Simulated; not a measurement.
Take a crystal in which Mg has been replaced by Sr on all its sites, with the cell rescaled by a rough guess (in some cases also distorted within its space group) and nothing relaxed:

```cif
data_structure
_symmetry_space_group_name_H-M 'P 1'
_symmetry_Int_Tables_number 1
_cell_length_a 3.7974
_cell_length_b 3.7974
_cell_length_c 11.7055
_cell_angle_alpha 90.000
_cell_angle_beta 90.000
_cell_angle_gamma 120.000
_cell_volume 146.18
loop_
_atom_site_label
_atom_site_type_symbol
_atom_site_fract_x
_atom_site_fract_y
_atom_site_fract_z
_atom_site_occupancy
Sr1 Sr 0.66667 0.33333 0.00000 1
Sr2 Sr 0.00000 0.00000 0.74247 1
Sr3 Sr 0.00000 0.00000 0.25753 1
Ga1 Ga 0.66667 0.33333 0.50000 1
```

Theory: DFT PBE, scalar-relativistic, plane waves, PAW.

Cutoff 420 eV; k points 12×12×4 on the computed 4-atom cell (Γ-centred); Gaussian smearing, width 0.10 eV; no spin polarisation.

(1) Will this cell want to expand or contract, and how hard?

(2) Is it a metal on this mesh?

(3) What is its energy against the elements in their standard states?

## Answers

(1) The pressure is 3.5 GPa (positive in compression), so the cell would expand.

(2) Yes, a band crosses the Fermi level.

(3) +0.199 eV/atom at this unrelaxed geometry, with the elements in the same functional.

Time and hardware: 3 timed runs behind this took 2.9 to 28 s of wall time each, on one thread (processor not recorded). For example: PBE single point, 10 s. The program was a development build.
